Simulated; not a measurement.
A run of the program is set up as follows.

input.yaml

```yaml
crystal:
  lattice:
    - [4.6, 0.0, 0.0]
    - [0.0, 4.6, 0.0]
    - [0.0, 0.0, 4.6]
  atoms:
    - { symbol: In, position: [0.502547, 0.498684, -0.001044] }
    - { symbol: In, position: [0.500302, -0.004111, 0.503821] }
    - { symbol: In, position: [-0.004395, 0.507243, 0.504901] }
    - { symbol: "Y", position: [0.001238, 0.000714, -0.007983] }
hamiltonian:
  xc: pbe
  pseudopotentials: { kind: paw }
kpoints:
  mp_grid: { grid: [6, 6, 6] }
scf:
  occupations: { method: fermi_dirac, width: 0.05 }
output:
  forces: true
  stress: true
  eigenvalues: true
```

Potentials or basis: built-in PAW.

Launch:

```bash
$ dft run input.yaml --threads 2 --pin off --max-ram 5120MiB --backend cpu --events-out ev --progress --plain --runs-dir out
```

(1) What does it give for the band gap on the k mesh?

(2) Predict the pressure.

Answers

(1) none (metal or under the smearing width).

(2) 2.1 GPa.

The PBE single point behind this (4 atoms in its input) needed 9.2 s on 2 threads of Intel Xeon at 2.8 GHz (Skylake/Cascade Lake), with a peak memory of 0.54 GiB. The host was shared with other jobs. The program was a development build.
